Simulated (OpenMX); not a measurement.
# HfN (Fm-3m) in OpenMX: reference runs, part 2 of 2

OpenMX 3.8.5.

**3. Single point, PBE (atoms moved at random, drawn with an rms of 0.05 Å)**

File HfN.dat:

```
System.CurrrentDirectory             ./
System.Name                          HfN
DATA.PATH                            ./DFT_DATA13
level.of.stdout                      1
level.of.fileout                     0
Species.Number                       2
<Definition.of.Atomic.Species
  Hf  Hf7.0-s3p2d2f1         Hf_PBE13
  N   N6.0-s2p2d1            N_PBE13
Definition.of.Atomic.Species>

Atoms.Number                         2
Atoms.SpeciesAndCoordinates.Unit     FRAC
<Atoms.SpeciesAndCoordinates
    1  Hf    0.0255780000    0.0115180000   -0.0135500000   6.000  6.000
    2  N     0.4868130000    0.5028510000    0.5136500000   2.500  2.500
Atoms.SpeciesAndCoordinates>

Atoms.UnitVectors.Unit               Ang
<Atoms.UnitVectors
     0.0000000000    2.2560000000    2.2560000000
     2.2560000000    0.0000000000    2.2560000000
     2.2560000000    2.2560000000    0.0000000000
Atoms.UnitVectors>

scf.XcType                           GGA-PBE
scf.SpinPolarization                 off
scf.ElectronicTemperature            580.226
scf.energycutoff                     400.0
scf.maxIter                          100
scf.EigenvalueSolver                 band
scf.Kgrid                            11 11 11
scf.Mixing.Type                      rmm-diisk
scf.Init.Mixing.Weight               0.05
scf.Min.Mixing.Weight                0.001
scf.Max.Mixing.Weight                0.3
scf.Mixing.History                   25
scf.Mixing.StartPulay                8
scf.criterion                        1.0e-8
scf.stress.tensor                    on
MD.Type                              nomd
```

Potentials or basis: OpenMX 2013 PBE set, Hf7.0-s3p2d2f1, N6.0-s2p2d1, grid cutoff 400 Ry.

On the command line:

```bash
openmx HfN.dat -nt 1 > HfN.std
```

HfN.out:

```text
Required cutoff energy (Ryd) for 3D-grids = 400.0000
      Used cutoff energy (Ryd) for 3D-grids = 417.0471, 417.0471, 417.0471
  Num. of grids of a-, b-, and c-axes = 32, 32, 32

  Num.Grid1.    32
  Num.Grid2.    32
  Num.Grid3.    32

  Cell_Volume =    154.968628302677 (Bohr^3)
  GridVol     =      0.004729267221 (Bohr^3)
  Cell vectors (bohr) of the grid cell (gtv)
    gtv_a =  0.000000000000,  0.133225682195,  0.133225682195
    gtv_b =  0.133225682195,  0.000000000000,  0.133225682195
    gtv_c =  0.133225682195,  0.133225682195,  0.000000000000
    |gtv_a| =  0.188409566616
    |gtv_b| =  0.188409566616
    |gtv_c| =  0.188409566616

***********************************************************

***********************************************************
                  SCF history at MD= 1
***********************************************************

   SCF=   1  NormRD=  1.000000000000  Uele= -17.139649077138
   SCF=   2  NormRD=  1.798114933031  Uele= -17.111333368843
   SCF=   3  NormRD=  1.732228559603  Uele= -17.106250947522
   SCF=   4  NormRD=  0.863532265430  Uele= -17.045776968443
   SCF=   5  NormRD=  0.387410850256  Uele= -17.021705904377
   SCF=   6  NormRD=  0.271417595510  Uele= -17.023280984685
   SCF=   7  NormRD=  0.193993558387  Uele= -17.031862672392
   SCF=   8  NormRD=  0.134084477945  Uele= -17.037441488844
   SCF=   9  NormRD=  0.005535992424  Uele= -17.044724403556
   SCF=  10  NormRD=  0.004682626973  Uele= -17.041849115556
   SCF=  11  NormRD=  0.000409244463  Uele= -17.042048144736
   SCF=  12  NormRD=  0.000064809037  Uele= -17.042074793914
   SCF=  13  NormRD=  0.000006232800  Uele= -17.042068541691
   SCF=  14  NormRD=  0.000000675693  Uele= -17.042067032712
   SCF=  15  NormRD=  0.000000046467  Uele= -17.042066747863
   SCF=  16  NormRD=  0.000000011691  Uele= -17.042066726251
   SCF=  17  NormRD=  0.000000000913  Uele= -17.042066725216

***********************************************************
        Total energy (Hartree) at MD = 1
***********************************************************

  Uele.        -17.042066725216

  Ukin.         22.457087340603
  UH0.       -1107.691343284302
  UH1.           0.027614816450
  Una.         -25.429738623015
  Unl.          -1.695967211088
  Uxc0.         -7.322817028341
  Uxc1.         -7.322817028341
  Ucore.      1062.919494615139
  Uhub.          0.000000000000
  Ucs.           0.000000000000
  Uzs.           0.000000000000
  Uzo.           0.000000000000
  Uef.           0.000000000000
  UvdW           0.000000000000
  Utot.        -64.058486402896

  Note:
[... 19 lines left out ...]
  (see also PRB 72, 045121(2005) for the energy contributions)

  Chemical potential (Hartree)      -0.180815837998

***********************************************************
           Eigenvalues (Hartree) of SCF KS-eq.
***********************************************************

   Chemical Potential (Hatree) =  -0.18081583799802
   Number of States            =  16.99999999999992
   Eigenvalues
              Up-spin           Down-spin

   kloop=0
   k1=  -0.45454 k2=  -0.45455 k3=  -0.45454

    1   -2.48334382227658  -2.48334382227658
    2   -1.35292794376091  -1.35292794376091
    3   -1.32037750972923  -1.32037750972923
    4   -1.31987982474282  -1.31987982474282
    5   -0.72517419958443  -0.72517419958443
    6   -0.50040866864102  -0.50040866864102
[... 8 lines left out ...]
   15    0.28387167440313   0.28387167440313
   16    0.31221655114360   0.31221655114360
   [... 23 higher levels ...]

   kloop=1
   k1=  -0.45454 k2=  -0.45455 k3=  -0.36363

    1   -2.48338472639481  -2.48338472639481
    2   -1.35075959236740  -1.35075959236740
    3   -1.32159467238368  -1.32159467238368
    4   -1.32071511221622  -1.32071511221622
    5   -0.73302995891998  -0.73302995891998
    6   -0.48697670013523  -0.48697670013523
[... 8 lines left out ...]
   15    0.26806458052651   0.26806458052651
   16    0.32656350986856   0.32656350986856
   [... 23 higher levels ...]

   [... 663 further k-points ...]

   kloop=665
   k1=   0.00000 k2=  -0.00000 k3=   0.00000

    1   -2.48576857896409  -2.48576857896409
    2   -1.31713342106415  -1.31713342106415
    3   -1.31639688131591  -1.31639688131591
    4   -1.31634201605030  -1.31634201605030
    5   -0.82118616583278  -0.82118616583278
    6   -0.30080437197159  -0.30080437197159
[... 8 lines left out ...]
   15    0.15898901055534   0.15898901055534
   16    0.88202365174429   0.88202365174429
   [... 23 higher levels ...]

***********************************************************
                   Mulliken populations
***********************************************************

  Total spin moment (muB)   0.000000000

                    Up spin      Down spin     Sum           Diff
      1   Hf      5.675426665  5.675426665  11.350853330   0.000000000
      2    N      2.824573335  2.824573335   5.649146670   0.000000000

 Sum of MulP: up   =     8.50000 down          =     8.50000
              total=    17.00000 ideal(neutral)=    17.00000

  Decomposed Mulliken populations

    1   Hf          Up spin      Down spin     Sum           Diff
            multiple
  s           0    1.001231697  1.001231697   2.002463395   0.000000000
   sum over m      1.001231697  1.001231697   2.002463395   0.000000000
  s           1    0.166233512  0.166233512   0.332467024   0.000000000
   sum over m      0.166233512  0.166233512   0.332467024   0.000000000
  s           2    0.020361622  0.020361622   0.040723244   0.000000000
   sum over m      0.020361622  0.020361622   0.040723244   0.000000000
   sum over m+mul  1.187826831  1.187826831   2.375653663   0.000000000
  px          0    0.998758892  0.998758892   1.997517783   0.000000000
  py          0    0.998802864  0.998802864   1.997605729   0.000000000
  pz          0    0.998293227  0.998293227   1.996586454   0.000000000
   sum over m      2.995854983  2.995854983   5.991709966   0.000000000
  px          1    0.062136381  0.062136381   0.124272762   0.000000000
  py          1    0.062148963  0.062148963   0.124297926   0.000000000
  pz          1    0.062161956  0.062161956   0.124323912   0.000000000
   sum over m      0.186447300  0.186447300   0.372894600   0.000000000
   sum over m+mul  3.182302283  3.182302283   6.364604566   0.000000000
  d3z^2-r^2   0    0.213696180  0.213696180   0.427392360   0.000000000
  dx^2-y^2    0    0.209556933  0.209556933   0.419113867   0.000000000
  dxy         0    0.240163213  0.240163213   0.480326426   0.000000000
  dxz         0    0.235331339  0.235331339   0.470662678   0.000000000
  dyz         0    0.235784877  0.235784877   0.471569755   0.000000000
   sum over m      1.134532543  1.134532543   2.269065085   0.000000000
  d3z^2-r^2   1    0.003999072  0.003999072   0.007998144   0.000000000
  dx^2-y^2    1    0.003680534  0.003680534   0.007361069   0.000000000
  dxy         1   -0.007762645 -0.007762645  -0.015525289   0.000000000
  dxz         1   -0.008030754 -0.008030754  -0.016061508   0.000000000
  dyz         1   -0.008000475 -0.008000475  -0.016000951   0.000000000
   sum over m     -0.016114267 -0.016114267  -0.032228535   0.000000000
   sum over m+mul  1.118418275  1.118418275   2.236836550   0.000000000
  f5z^2-3r^2  0    0.035850426  0.035850426   0.071700852   0.000000000
  f5xz^2-xr^2 0    0.025903904  0.025903904   0.051807809   0.000000000
  f5yz^2-yr^2 0    0.025964310  0.025964310   0.051928620   0.000000000
  fzx^2-zy^2  0    0.017730346  0.017730346   0.035460692   0.000000000
  fxyz        0    0.022489231  0.022489231   0.044978461   0.000000000
  fx^3-3*xy^2 0    0.029399120  0.029399120   0.058798241   0.000000000
  f3yx^2-y^3  0    0.029541938  0.029541938   0.059083876   0.000000000
   sum over m      0.186879275  0.186879275   0.373758551   0.000000000
   sum over m+mul  0.186879275  0.186879275   0.373758551   0.000000000

    2    N          Up spin      Down spin     Sum           Diff
            multiple
  s           0    0.825780788  0.825780788   1.651561575   0.000000000
   sum over m      0.825780788  0.825780788   1.651561575   0.000000000
  s           1    0.004032372  0.004032372   0.008064745   0.000000000
   sum over m      0.004032372  0.004032372   0.008064745   0.000000000
   sum over m+mul  0.829813160  0.829813160   1.659626320   0.000000000
  px          0    0.657904522  0.657904522   1.315809043   0.000000000
  py          0    0.657840881  0.657840881   1.315681762   0.000000000
  pz          0    0.658512857  0.658512857   1.317025713   0.000000000
   sum over m      1.974258259  1.974258259   3.948516519   0.000000000
  px          1   -0.002585971 -0.002585971  -0.005171942   0.000000000
  py          1   -0.002566624 -0.002566624  -0.005133247   0.000000000
  pz          1   -0.002744339 -0.002744339  -0.005488678   0.000000000
   sum over m     -0.007896933 -0.007896933  -0.015793867   0.000000000
   sum over m+mul  1.966361326  1.966361326   3.932722652   0.000000000
  d3z^2-r^2   0    0.003307546  0.003307546   0.006615093   0.000000000
  dx^2-y^2    0    0.003126090  0.003126090   0.006252180   0.000000000
  dxy         0    0.007374219  0.007374219   0.014748438   0.000000000
  dxz         0    0.007291039  0.007291039   0.014582078   0.000000000
  dyz         0    0.007299955  0.007299955   0.014599910   0.000000000
   sum over m      0.028398849  0.028398849   0.056797699   0.000000000
   sum over m+mul  0.028398849  0.028398849   0.056797699   0.000000000

***********************************************************
       xyz-coordinates (Ang) and forces (Hartree/Bohr)
***********************************************************

<coordinates.forces
  2
    1    Hf     2.25142   2.28314   0.08369   0.010422883226 -0.006322478041 -0.026054761983
    2     N     2.29323   2.25704   2.23268  -0.010398095826  0.006362386136  0.026020845225
coordinates.forces>

***********************************************************
       Fractional coordinates of the final structure
***********************************************************

     1     Hf     0.02557800000000   0.01151800000000   0.98645000000000
     2      N     0.48681300000000   0.50285100000000   0.51365000000000
```

Results:

| Quantity | Value |
| --- | --- |
| Free energy | -1743.1261 eV |
| Pressure | 7.1 GPa |
| Largest force | 1.479 eV/Å |
| Band gap on the k mesh | none (metal or under the smearing width) |
| Mulliken charges | Hf +0.65; N -0.65 e |

Forces in eV/Å, atoms in the order of the input:
```
Hf   0.536 -0.325 -1.340
N   -0.535  0.327  1.338
```

Caveat: Mulliken charges move with the basis; the basis of atomic orbitals isn't converged, which shifts pressures, moduli and gaps. The run has no spin-orbit coupling, so splittings on Hf are missing.
